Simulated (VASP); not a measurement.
Crystal: FeI2.

```xyz
3
Lattice="4.0400 0.0000 0.0000 -2.0200 3.4987 0.0000 0.0000 0.0000 6.7500" Properties=species:S:1:pos:R:3 pbc="T T T"
I     2.0200    1.1662    5.0625
I     0.0000    2.3325    1.6875
Fe    0.0000    0.0000    0.0000
```

* Program: VASP 6.6.1
* Task: relaxation of cell and atoms
* Functional: PW91
* Potentials or basis: VASP PAW PBE potentials, release 64 (I, Fe)
* Cutoff: 600 eV
* k mesh: 8 × 8 × 4
* Occupations: fermi-dirac, width 0.05 eV
* Spin: collinear spin, ferromagnetic start
* Starting moments: [0.0, 0.0, 3.0] μB

At the start: pressure -1.3 GPa; volume 31.80 Å³/atom.

Where does the relaxation end?

Over 25 steps the energy falls by 28.4 meV/atom and the volume is 35.97 Å³/atom (+13.1 %); space group P-3m1 (No. 164, to 0.05 Å); moment 4.00 μB per cell.

The path:
| step | energy change (eV) | largest force (eV/Å) | pressure (GPa) | volume (Å³) |
| --- | --- | --- | --- | --- |
| 1 | 0.0000 | 0.5729 | -1.33 | 95.41 |
| 2 | -0.0334 | 0.2234 | 0.42 | 91.81 |
| 3 | -0.0334 | 0.2062 | 0.51 | 91.66 |
| 4 | -0.0412 | 0.1683 | 0.43 | 92.48 |
| 5 | -0.0569 | 0.0622 | 0.22 | 94.98 |
| 6 | -0.0590 | 0.1251 | -0.01 | 100.12 |
| 7 | -0.0623 | 0.0570 | 0.07 | 98.04 |
| 8 | -0.0719 | 0.0224 | -0.17 | 99.61 |
| 9 | -0.0764 | 0.1658 | -0.53 | 102.40 |
| 10 | -0.0767 | 0.1300 | -0.45 | 101.73 |
| 11 | -0.0793 | 0.0065 | 0.37 | 100.66 |
| 12 | -0.0802 | 0.0481 | 0.09 | 101.02 |
| 13 | -0.0809 | 0.0273 | 0.11 | 101.36 |
| 14 | -0.0816 | 0.0084 | 0.14 | 101.95 |
| 15 | -0.0817 | 0.0253 | 0.16 | 102.22 |
| 16 | -0.0821 | 0.0054 | 0.04 | 102.86 |
| 17 | -0.0823 | 0.0165 | -0.10 | 103.58 |
| 18 | -0.0827 | 0.0227 | -0.12 | 103.93 |
| 19 | -0.0835 | 0.0406 | -0.15 | 104.99 |
| 20 | -0.0841 | 0.0744 | -0.20 | 107.09 |
| 21 | -0.0846 | 0.0497 | -0.08 | 107.17 |
| 22 | -0.0849 | 0.0250 | 0.04 | 107.24 |
| 23 | -0.0849 | 0.0202 | 0.07 | 107.25 |
| 24 | -0.0850 | 0.0150 | 0.05 | 107.41 |
| 25 | -0.0853 | 0.0007 | 0.04 | 107.90 |

Final structure:
```
CELL_PARAMETERS angstrom
4.01357 0.00000 0.00000
-2.00679 3.47586 0.00000
0.00000 0.00000 7.73464
ATOMIC_POSITIONS crystal
I 0.66667 0.33333 0.79140
I 0.33333 0.66667 0.20860
Fe 0.00000 0.00000 0.00000
```

Caveat: the PAW data sets were made with another functional, which shifts forces and pressure a little; this functional lacks dispersion, which binds the layers, so the pressure and a relaxed spacing across them are unreliable; the volume moved by +13 % from the deposited cell, more than functionals usually miss.

Time and hardware: the PW91 cell relaxation behind this (3 atoms in its input) took 32 min on one MPI rank of Intel Xeon 6975P-C (Granite Rapids). Launch command: `mpirun -np 1 vasp_std > vasp.out`. The host was shared with other jobs.
